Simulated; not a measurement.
Density of states of a HfGeS cell (a crystal with Ge and Hf atoms exchanged, relaxed), per eV and atom, broadened by Gaussian smearing of width 0.1 eV and averaged over bins of 0.3 eV, from 8 eV under the Fermi level at most up to where the solved bands end.

These are results of DFT PBE, scalar-relativistic, plane waves, PAW, not measurements.

Plane waves to 420 eV, a k mesh through Γ of 5×4×4 on the computed 24-atom cell and Gaussian smearing (0.10 eV); no spin polarisation.

```
CELL_PARAMETERS angstrom
0.00483 -7.40632 -0.02603
7.46819 -0.00483 -0.04827
-0.05306 0.02862 8.09651
ATOMIC_POSITIONS crystal
Hf 0.20186 0.00039 0.31497
Ge 0.86465 0.99772 0.21558
Hf 0.25249 0.50699 0.28496
Hf 0.73561 0.50159 0.28013
Hf 0.99993 0.30286 0.70736
Hf 0.49714 0.25397 0.72394
Ge 0.99785 0.66258 0.70948
Hf 0.50315 0.75978 0.72861
Ge 0.47887 0.49659 0.00070
Ge 0.00979 0.50525 0.01062
Hf 0.53642 0.01065 0.12517
Hf 0.97339 0.96590 0.88182
Ge 0.24375 0.22308 0.99892
Ge 0.76275 0.26279 0.98633
Ge 0.26277 0.78062 0.01275
Ge 0.73819 0.72954 0.00398
S 0.24134 0.02042 0.64072
S 0.74059 0.01849 0.64306
S 0.28465 0.50486 0.61758
S 0.71092 0.50241 0.61545
S 0.99832 0.28590 0.38406
S 0.48130 0.24781 0.36707
S 0.99634 0.72183 0.38602
S 0.48462 0.76527 0.37550
```

```
E − E_F (eV) total S 3p Hf 5d Ge 4p Ge 4s
       -7.90  0.200  0.016  0.034  0.028  0.111
       -7.60  0.115  0.011  0.018  0.017  0.060
       -7.30  0.043  0.003  0.008  0.007  0.023
       -7.00  0.097  0.014  0.017  0.018  0.042
       -6.70  0.178  0.047  0.030  0.031  0.054
       -6.40  0.329  0.158  0.051  0.045  0.041
       -6.10  0.482  0.271  0.072  0.060  0.027
       -5.80  0.567  0.338  0.087  0.061  0.026
       -5.50  0.383  0.228  0.064  0.042  0.017
       -5.20  0.361  0.211  0.065  0.043  0.015
       -4.90  0.456  0.237  0.080  0.089  0.015
       -4.60  0.584  0.310  0.111  0.110  0.016
       -4.30  0.707  0.393  0.148  0.111  0.018
       -4.00  0.808  0.476  0.165  0.114  0.017
       -3.70  0.794  0.461  0.161  0.122  0.017
       -3.40  0.706  0.395  0.142  0.123  0.017
       -3.10  0.576  0.302  0.113  0.117  0.018
       -2.80  0.438  0.213  0.088  0.100  0.018
       -2.50  0.395  0.165  0.087  0.110  0.017
       -2.20  0.370  0.090  0.103  0.143  0.016
       -1.90  0.514  0.106  0.166  0.197  0.020
       -1.60  0.613  0.120  0.210  0.236  0.020
       -1.30  0.567  0.105  0.208  0.209  0.019
       -1.00  0.572  0.099  0.228  0.200  0.018
       -0.70  0.406  0.056  0.186  0.132  0.012
       -0.40  0.303  0.031  0.163  0.085  0.007
       -0.10  0.258  0.027  0.148  0.063  0.006
        0.20  0.290  0.028  0.177  0.056  0.009
        0.50  0.252  0.025  0.151  0.048  0.008
        0.80  0.364  0.029  0.231  0.059  0.012
        1.10  0.484  0.033  0.319  0.068  0.016
```

The columns after the total are the largest Löwdin projections on the valence shells of the potentials, so they needn't add up, and the weight of a shell that a potential lacks goes to other orbitals. The cell has no gap on the mesh.

Spin-orbit coupling is left out, which matters for the bands of heavy elements.

Cost: 2 runs of about 18 core-minutes in all (earlier runs that led there not counted), on Intel Xeon Platinum 8559C (Emerald Rapids) (shared hosts).